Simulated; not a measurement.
# LaAlGe

**What was measured.** A cell as deposited of tetragonal LaAlGe (space group I4_1md), temperature not stated, from the Crystallography Open Database (1991), has a, c = 4.336, 14.828 Å and 23.23 Å³/atom.

Computed with an electronic-structure code (plane waves, PAW, 420 eV cutoff): PBE, scalar-relativistic, no spin polarisation, Γ-centred 10×10×10 mesh, 0.05 eV Gaussian smearing. The datasets are the program's generated set soft_2.

```
La Al Ge
1.0
    -2.18704    2.18704    7.42608
     2.18704   -2.18704    7.42608
     2.18704    2.18704   -7.42608
La Al Ge
2 2 2
Direct
  0.74940 0.74940 0.00000
  0.49940 0.99940 0.50000
  0.33289 0.33289 0.00000
  0.08289 0.58289 0.50000
  0.16602 0.16602 0.00000
  0.91602 0.41602 0.50000
```

The chain of runs began from a cell as deposited in COD, expanded in volume.

The cell above was scaled in volume, and shape and atoms were relaxed at each volume within its symmetry. Energies are counted from the cell above.

The cell is relaxed to zero pressure at this level.

```json
{"V (Å³/atom)": "22.378", "ΔE (meV/atom)": "17.24", "P from the stress (GPa)": "4.49"}
{"V (Å³/atom)": "22.733", "ΔE (meV/atom)": "8.83", "P from the stress (GPa)": "3.12"}
{"V (Å³/atom)": "23.206", "ΔE (meV/atom)": "2.11", "P from the stress (GPa)": "1.47"}
{"V (Å³/atom)": "23.680", "ΔE (meV/atom)": "0.00", "P from the stress (GPa)": "0.00"}
{"V (Å³/atom)": "24.154", "ΔE (meV/atom)": "1.98", "P from the stress (GPa)": "-1.31"}
{"V (Å³/atom)": "24.627", "ΔE (meV/atom)": "7.60", "P from the stress (GPa)": "-2.47"}
{"V (Å³/atom)": "25.338", "ΔE (meV/atom)": "21.89", "P from the stress (GPa)": "-3.93"}
{"V (Å³/atom)": "26.048", "ΔE (meV/atom)": "42.11", "P from the stress (GPa)": "-5.12"}
```

Do the energies and the pressures agree? Compare −ΔE/ΔV between neighbouring points (1 meV/Å³ = 0.1602 GPa) with the mean of their pressures.

```tsv
interval (Å³/atom)	−ΔE/ΔV (GPa)	mean P (GPa)
22.38 to 22.73	3.8	3.8
22.73 to 23.21	2.3	2.3
23.21 to 23.68	0.7	0.7
23.68 to 24.15	-0.7	-0.7
24.15 to 24.63	-1.9	-1.9
24.63 to 25.34	-3.2	-3.2
25.34 to 26.05	-4.6	-4.5
```
They differ by 0.04 GPa at most.

What do the two routes give for V0, B0 and B0′?

A third-order Birch–Murnaghan fit of the energies: V0 = 23.68 Å³/atom, B0 = 69 GPa, B0′ = 5.2. A polynomial of P in ln V, with B = −dP/d ln V at P = 0: V0 = 23.68 Å³/atom, B0 = 69 GPa, B0′ = 5.0.

B0·V0 = 69.1 GPa × 23.68 Å³ = 10.21 eV/atom sets the scale: near the minimum ΔE ≈ ½ B0 V0 x², with x = V/V0 − 1, and a pressure of 0.7 GPa squeezes the volume by about 1 %. At the ends of the curve: x = −5.5 % predicts 15.4 meV/atom and the run gives 17.2; x = +10.0 % predicts 51.2 meV/atom and the run gives 42.1. Compression costs more and expansion less than the parabola says, since the crystal stiffens as it shrinks; B0′ measures that.

**Comparison.** The computed cell (4.374, 14.852 Å, 23.68 Å³/atom) differs from the database's by +1.9 % in volume, about +0.6 % in length. PBE usually overestimates volumes by a few per cent.

Spin–orbit coupling, which matters for such heavy elements, is left out. The run is a metal.

Wall times with 6 atoms in the input, where recorded: PBE fixed-volume relaxation (7 runs), 36 to 50 s each; PBE single point, 89 s. They ran on 4 threads of AMD EPYC 7R43 (Zen 3). Launch command: `dft run input.yaml --threads 4 --pin off --max-ram 8192MiB --backend cpu --events-out ev --progress --plain --runs-dir out`. Each time covers all that its run computed. The hosts were shared, and the program was a development build.
